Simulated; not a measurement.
**YCr$_{2}$Si$_{2}$C: which magnetic state is lowest?**

Level of theory: DFT r2SCAN, scalar-relativistic, plane waves, PAW.

```
CELL_PARAMETERS angstrom
3.96542 0.00000 0.00000
0.00000 3.96542 0.00000
0.00000 0.00000 5.25687
ATOMIC_POSITIONS crystal
Y 0.00000 0.00000 0.50000
Cr 0.00000 0.50000 0.00000
Cr 0.50000 0.00000 0.00000
Si 0.50000 0.50000 0.27101
Si 0.50000 0.50000 0.72899
C 0.00000 0.00000 0.00000
```

* plane-wave cutoff: 500 eV
* Γ-centred k-mesh: 10×10×8
* occupation rule: Gaussian smearing, 0.1 eV
* list of starting moments (μB, in atom order): 0 3 3 0 0 0
* check for lower electronic states after the SCF: off

All runs keep this geometry, which isn't relaxed for the lowest state (largest force there 0.316 eV/Å, pressure 0.0 GPa) and needn't be a stable compound; relaxing each order can shift differences of a few meV. r2SCAN tends to overstate moments in metals, so a weak moment here may be absent in the real material. Site moments are spin moments in atom-centred spheres that scale with the neighbour distance. The states are those that the runs reached from these starts; a lower one can exist. No antiferromagnetic start is among these.

**Question.** Starts tried: no spin; ferromagnetic. Which state comes out lowest, and what are the moments?

**Answer.** The lowest state is ferromagnetic, reached from the start “ferromagnetic”, with site moments (μB) Cr +1.19 (×2), Si -0.07 (×2), C -0.20.

| start | ends | energy above lowest (meV/atom) | site moments (μB) | gap on mesh (eV) | P (GPa) |
| --- | --- | --- | --- | --- | --- |
| no spin | non-magnetic | 47.5 | none over 0.05 | metal | -3.6 |
| ferromagnetic | ferromagnetic | 0.00 | Cr +1.19 (×2), Si -0.07 (×2), C -0.20 | metal | 0.0 |

Cost: 2 runs of about 3.4 core-minutes in all, on Arm Neoverse V1 (shared hosts).